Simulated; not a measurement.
# TaRu: the cost of one run

Computed with an electronic-structure code (DFT PBE, scalar-relativistic, plane waves, PAW, unless a step's input says otherwise).

1 further run of the same task is left out (set aside as unsound or not needed). Runs told in other sessions of the task aren't counted.

### Step 1. The starting structure

The structure is tetragonal, space group P4/mmm (No. 123). Conventional cell: a = 3.056 Å, b = 3.056 Å, c = 3.423 Å, α = 90.00°, β = 90.00°, γ = 90.00°. Around Ta (site symmetry 4/mmm) lie 8 Ru at 2.76 Å and 4 Ta at 3.06 Å. Around Ru (site symmetry 4/mmm) lie 8 Ta at 2.76 Å and 4 Ru at 3.06 Å.

Coordinates:

```cif
data_structure
_symmetry_space_group_name_H-M 'P 1'
_symmetry_Int_Tables_number 1
_cell_length_a 3.0563
_cell_length_b 3.0563
_cell_length_c 3.4226
_cell_angle_alpha 90.000
_cell_angle_beta 90.000
_cell_angle_gamma 90.000
_cell_volume 31.97
loop_
_atom_site_label
_atom_site_type_symbol
_atom_site_fract_x
_atom_site_fract_y
_atom_site_fract_z
_atom_site_occupancy
Ta1 Ta 0.50000 0.50000 0.50000 1
Ru1 Ru 0.00000 0.00000 0.00000 1
```

It is the result of an earlier relaxation at this level (volume 15.99 Å³/atom; gap on the mesh: none (metal)).

### Step 2. The bulk in the cell of the plane

File input.yaml:

```yaml
crystal:
  lattice:
    - [3.4225962763, 0.0, 0.0]
    - [0.0, 4.3223165599, 0.0]
    - [0.0, 2.1611582799, 2.1611582799]
  atoms:
    - { symbol: Ta, position: [0.5, 0.5, 0.0] }
    - { symbol: Ru, position: [0.0, 0.0, 0.0] }
basis:
  ecutwfc: 420
kpoints:
  mp_grid: { grid: [10, 8, 16] }
hamiltonian:
  xc: pbe
scf:
  occupations: { method: gaussian, width: 0.1 }
output:
  forces: true
  stress: true
  eigenvalues: true
```

Started as:

```
dft run input.yaml --threads 4 --pin off --max-ram 9216MiB --backend cpu --events-out ev --progress --plain --runs-dir out
```

What time and memory should one allow on 4 threads of Intel Xeon at 2.60GHz (Ice Lake), shared host?

About 1.1 s, with a peak of 0.43 GiB.
